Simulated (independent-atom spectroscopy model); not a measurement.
# Ion backscattering of Si₃W₅

Material: Si₃W₅, density 14.549 g/cm³ (from a DFT-relaxed cell). Simulated ion backscattering from a thin film (Rutherford cross sections with L'Ecuyer screening, mean atomic weights, no energy loss or resonances); ideal resolution, and atoms about as light as the ion give no peak.

Conditions: 0.3 MeV ¹H ions, scattering angle 165°.

```tsv
energy (keV)	assignment	relative intensity	kinematic factor	cross section (b/sr)
260.5	Si	2.2	0.8684	2.90
293.6	W	100.0	0.9787	77.4
```
